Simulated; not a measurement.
## ZrGeSe: computed properties

The calculation used an electronic-structure code, DFT PBE, scalar-relativistic, plane waves, PAW.

Plane waves to 420 eV, a k mesh through Γ of 10×10×4 on the computed 6-atom cell and Gaussian smearing (0.10 eV); no spin polarisation.

The structure is relaxed at this level of theory with its symmetry kept. Whether it is the stable form of this composition wasn't checked.

```cif
data_structure
_symmetry_space_group_name_H-M 'P4/nmm:1'
_symmetry_Int_Tables_number 129
_cell_length_a 3.7301
_cell_length_b 3.7301
_cell_length_c 8.3916
_cell_angle_alpha 90.000
_cell_angle_beta 90.000
_cell_angle_gamma 90.000
_cell_volume 116.76
loop_
_atom_site_label
_atom_site_type_symbol
_atom_site_symmetry_multiplicity
_atom_site_Wyckoff_symbol
_atom_site_fract_x
_atom_site_fract_y
_atom_site_fract_z
_atom_site_occupancy
Zr1 Zr 2 c 0.00000 0.50000 0.26181 1
Ge1 Ge 2 a 0.00000 0.00000 0.00000 1
Se1 Se 2 c 0.00000 0.50000 0.62146 1
```

Q: Formation energy from the elements' standard states (uncorrected)?

A: -1.050 eV/atom.

Q: Density of states at the Fermi level?

A: 0.37 states/eV per cell.

Q: Löwdin character within 0.5 eV of the Fermi level?

A: Zr 4d 66 %, Ge 4p 15 %, Se 4p 9 %.

Q: Bulk modulus?

A: 100 GPa.

Q: Its pressure derivative?

A: 5.3.

Q: Bader charges (e)?

A: Zr (2 in the cell) 1.61, Ge (2 in the cell) -0.57, Se (2 in the cell) -1.04.

Run times: 11 of the runs behind this (inputs of 2 to 6 atoms) took 1.4 s to 3.8 min of wall time each (median 1.9 min), on one thread of Arm Neoverse V1 (where recorded). Of these: PBE fixed-volume relaxation (6 runs), 96 s to 3.8 min each; PBE single point, 2.5 min; PBE cell relaxation, 3.4 min. Each time covers all that its run computed. Some hosts were shared, and the program was a development build.
